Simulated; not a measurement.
**Will it converge? TiGa3**

We look at TiGa3: an experimental structure (space group I4/mmm), with 4 atoms per cell. Source: COD entry 1533859; it may be a high-temperature, high-pressure or metastable form.

```yaml
crystal:
  lattice:
    - [-1.89750, 1.89750, 4.37400]
    - [1.89750, -1.89750, 4.37400]
    - [1.89750, 1.89750, -4.37400]
  atoms:
    - { symbol: Ga, position: [0.50000, 0.50000, 0.00000] }
    - { symbol: Ga, position: [0.75000, 0.25000, 0.50000] }
    - { symbol: Ga, position: [0.25000, 0.75000, 0.50000] }
    - { symbol: Ti, position: [0.00000, 0.00000, 0.00000] }
```

Numbers behind element symbols give the atom's place in this list.

Computed with DFT, PBE, PAW, plane waves, scalar-relativistic (development build ahead of 0.2.0).

- Plane-wave cutoff: 420 eV
- k-point mesh: 8×8×11 (Γ-centred)
- Occupations: Fermi–Dirac smearing, 0.1 eV
- Spin: off

The starting density is a sum of atomic densities corrected by a trained network, so it is already close to self-consistency.

The mesh has less symmetry than the lattice, which lowers the symmetry of the run.

Default run: converged in 6 iterations, with no gap on the k-mesh. The search for lower states is off, and runs that name a mixer don't switch to direct minimisation.

Q: What happens with Fermi–Dirac width 0.003 eV, no switch to direct minimisation (limit 70 iterations)?

A: Converged in 6 iterations: free energy shifted by +6.6 meV/atom, zero-width estimate shifted by +0.1 meV/atom, forces change by up to 0.001 eV/Å, pressure 1.1 GPa against 1.2.

Q: Outcome with Broyden, β 0.7, preconditioner Kerker scaled by the density of states (limit 70 iterations)?

A: Converged in 6 iterations: the same free energy.

Q: What happens with 2 bands beyond the filled ones (limit 70 iterations)?

A: Converged in 7 iterations: the same free energy.

Q: Rank these settings by the iterations they needed, fewest first.
A. Broyden, β 0.1, history 8, no preconditioner
B. linear mixing, β 0.2, Kerker
C. iteration limit 15
D. 1 band beyond the filled ones

A: C (6), D (7), A (9), B (40).

Command:
```sh
dft run input.yaml --threads 2 --pin off --max-ram 5120MiB --backend cpu --events-out ev --progress --plain --runs-dir out
```

Machine: 2 threads of Arm Neoverse V2, with other jobs on the host.

Q: About how long does the default run take there, and how much memory does it need?

A: 8.6 s, 0.56 GiB (6 iterations, 201 k-points after symmetry).
